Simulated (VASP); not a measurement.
Crystal: CdO2.

```
Cd O
1.0
     3.47623    0.00000    0.00000
    -1.73811    3.01050    0.00000
     0.00000    0.00000    4.14808
Cd O
1 2
Direct
  0.00000 0.00000 0.00000
  0.33333 0.66667 0.24422
  0.66667 0.33333 0.75578
```

The cell comes from a database or a generator and needn't be the stable form of this composition.

* Program: VASP 6.6.1
* Task: single point
* Functional: PBE
* Potentials or basis: VASP PAW PBE potentials, release 64 (Cd, O)
* Cutoff: 520 eV
* k mesh: 9 × 9 × 7
* Occupations: fermi-dirac, width 0.05 eV
* Spin: no spin polarisation

On this cell: pressure -4.1 GPa; largest force 0.022 eV/Å; band gap on the k mesh none (metal or under the smearing width).

The same run follows on a disturbed copy (atoms moved at random, drawn with an rms of 0.05 Å):

```
Cd O
1.0
     3.47623    0.00000    0.00000
    -1.73811    3.01050    0.00000
     0.00000    0.00000    4.14808
Cd O
1 2
Cartesian
  -0.0273 0.0142 -0.0313
  0.0303 2.0029 1.0076
  1.7709 1.0285 3.0783
```

What changes?

The energy (extrapolated to zero smearing) moves by +5.7 meV/atom; pressure -4.9 GPa; largest force 0.552 eV/Å; band gap on the k mesh none (metal or under the smearing width).

Forces in eV/Å, atoms in the order of the input:
```
Cd   0.550 -0.039  0.002
O   -0.272  0.012 -0.070
O   -0.279  0.027  0.068
```

Stress tensor (GPa, compression positive):
```
-4.47  0.00  0.03
 0.00 -4.64  0.03
 0.03  0.03 -5.68
```

Run times: of two timed runs behind this (PBE single point; inputs of 3 atoms), the shorter needed 31 s of wall time and the longer 2 min, on one MPI rank of AMD EPYC 9R45 (Zen 5). Launch command: `mpirun -np 1 vasp_std > vasp.out`. The hosts were shared, so the times are rough.
